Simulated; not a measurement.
In2GaAs3:

```
In As Ga
1.0
    -2.14018    2.14018    9.06006
     2.14018   -2.14018    9.06006
     2.14018    2.14018   -9.06006
In As Ga
2 3 1
Direct
  0.66324 0.66324 0.00000
  0.33676 0.33676 0.00000
  0.92453 0.42452 0.50000
  0.57547 0.07548 0.50000
  0.25000 0.75000 0.50000
  0.00000 0.00000 0.00000
```

The cell comes from a database or a generator and needn't be the stable form of this composition.

* Program: an electronic-structure code
* Task: single point
* Functional: PBE
* Potentials or basis: built-in PAW
* Cutoff: 420 eV (not typed: the program's choice for these potentials)
* k mesh: 9 × 9 × 9
* Occupations: fermi-dirac, width 0.05 eV
* Spin: no spin polarisation

On this cell: pressure -0.2 GPa; largest force 0.045 eV/Å; band gap on the k mesh none (metal or under the smearing width).

The same run follows on a disturbed copy (atoms moved at random, drawn with an rms of 0.05 Å):

```
In As Ga
1.0
    -2.14018    2.14018    9.06006
     2.14018   -2.14018    9.06006
     2.14018    2.14018   -9.06006
In As Ga
2 3 1
Direct
  0.67651 0.64980 0.99430
  0.33859 0.33521 0.00330
  0.93056 0.42061 0.50175
  0.57738 0.06748 0.50206
  0.24890 0.76186 0.50642
  0.00743 0.00755 0.01133
```

Question: What changes?

Answer: The energy (extrapolated to zero smearing) moves by +18.2 meV/atom; pressure 0.0 GPa; largest force 0.958 eV/Å; band gap on the k mesh none (metal or under the smearing width).

Forces on the atoms (eV/Å):
```
In   0.240 -0.390 -0.613
In   0.316  0.041  0.631
As   0.255 -0.069 -0.059
As  -0.206 -0.009  0.936
As  -0.413  0.423 -0.341
Ga  -0.192  0.003 -0.554
```

Stress tensor (GPa, compression positive):
```
-0.45  0.05  0.41
 0.05  0.24  0.34
 0.41  0.34  0.07
```

Cost: of two timed runs behind this (PBE single point; inputs of 6 atoms), the shorter took 23 s of wall time and the longer 1.8 min, on 2 threads of AMD EPYC 7B13 (Zen 3). Launch command: `dft run input.yaml --threads 2 --pin off --max-ram 5120MiB --backend cpu --events-out ev --progress --plain --runs-dir out`. The hosts were shared, and the program was a development build.
